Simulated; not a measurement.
A relaxation computed with an electronic-structure code, from input to last step.

```yaml
crystal:
  lattice:
    - [2.3824805018, 2.3824805018, 0.0]
    - [-2.3824805018, 2.3824805018, 0.0]
    - [0.0, 0.0, 4.9205515669]
  atoms:
    - { symbol: Zr, position: [0.0, 0.0, 0.0] }
    - { symbol: Zr, position: [0.5, 0.5, 0.5] }
    - { symbol: B, position: [0.5, 0.5, 0.0] }
    - { symbol: B, position: [0.0, 0.0, 0.5] }
basis:
  ecutwfc: 420
kpoints:
  mp_grid: { grid: [16, 16, 12] }
hamiltonian:
  xc: pbesol
scf:
  occupations: { method: gaussian, width: 0.1 }
output:
  forces: true
  stress: true
  eigenvalues: true
relax:
  adjacent_minimum: "off"
  f_tol: 0.008
  max_steps: 40
  cell: { stress_tol: 0.015, fix: [a, b, gamma] }
```

```bash
dft run input.yaml --threads 1 --pin off --max-ram 2560MiB --backend cpu --events-out ev --progress --plain --runs-dir out
```

Level of theory: DFT PBEsol, scalar-relativistic, plane waves, PAW.

Of 5 frames 4 are shown, positions in Å and forces in eV/Å; the SCF threshold varies from step to step. Steps run on the plane waves of an earlier cell, with a Pulay correction in the pressure. The basis is chosen afresh for the last frame, the zero of the energies, and at times for earlier ones too; energy and pressure step there, also at an unchanged geometry.

```xyz
4
Lattice="2.3825 2.3825 0.0000 -2.3825 2.3825 0.0000 0.0000 0.0000 4.9206" Properties=species:S:1:pos:R:3:forces:R:3 pbc="T T T" step=1 free_energy_over_end_meV_per_atom=0.50 pressure_GPa=5.44
Zr    0.0000    0.0000    0.0000    0.0000    0.0000    0.0000
Zr    0.0000    2.3825    2.4603    0.0000    0.0000    0.0000
B     0.0000    2.3825    0.0000    0.0000    0.0000    0.0000
B     0.0000    0.0000    2.4603    0.0000    0.0000    0.0000
4
Lattice="2.3825 2.3825 0.0000 -2.3825 2.3825 0.0000 0.0000 0.0000 4.8745" Properties=species:S:1:pos:R:3:forces:R:3 pbc="T T T" step=2 free_energy_over_end_meV_per_atom=0.20 pressure_GPa=7.11
Zr    0.0000    0.0000    0.0000    0.0000    0.0000    0.0000
Zr    0.0000    2.3825    2.4372    0.0000    0.0000    0.0000
B     0.0000    2.3825    0.0000    0.0000    0.0000    0.0000
B     0.0000    0.0000    2.4372    0.0000    0.0000    0.0000
4
Lattice="2.3825 2.3825 0.0000 -2.3825 2.3825 0.0000 0.0000 0.0000 4.8942" Properties=species:S:1:pos:R:3:forces:R:3 pbc="T T T" step=3 free_energy_over_end_meV_per_atom=-0.04 pressure_GPa=6.38
Zr    0.0000    0.0000    0.0000    0.0000    0.0000    0.0000
Zr    0.0000    2.3825    2.4471    0.0000    0.0000    0.0000
B     0.0000    2.3825    0.0000    0.0000    0.0000    0.0000
B     0.0000    0.0000    2.4471    0.0000    0.0000    0.0000
4
Lattice="2.3825 2.3825 0.0000 -2.3825 2.3825 0.0000 0.0000 0.0000 4.8938" Properties=species:S:1:pos:R:3:forces:R:3 pbc="T T T" step=5 free_energy_over_end_meV_per_atom=0.00 pressure_GPa=6.39
Zr    0.0000    0.0000    0.0000    0.0000    0.0000    0.0000
Zr    0.0000    2.3825    2.4469    0.0000    0.0000    0.0000
B     0.0000    2.3825    0.0000    0.0000    0.0000    0.0000
B     0.0000    0.0000    2.4469    0.0000    0.0000    0.0000
```

The run took 90 s on 1 thread of Arm Neoverse V1, with other jobs on the host, peak memory 0.56 GiB.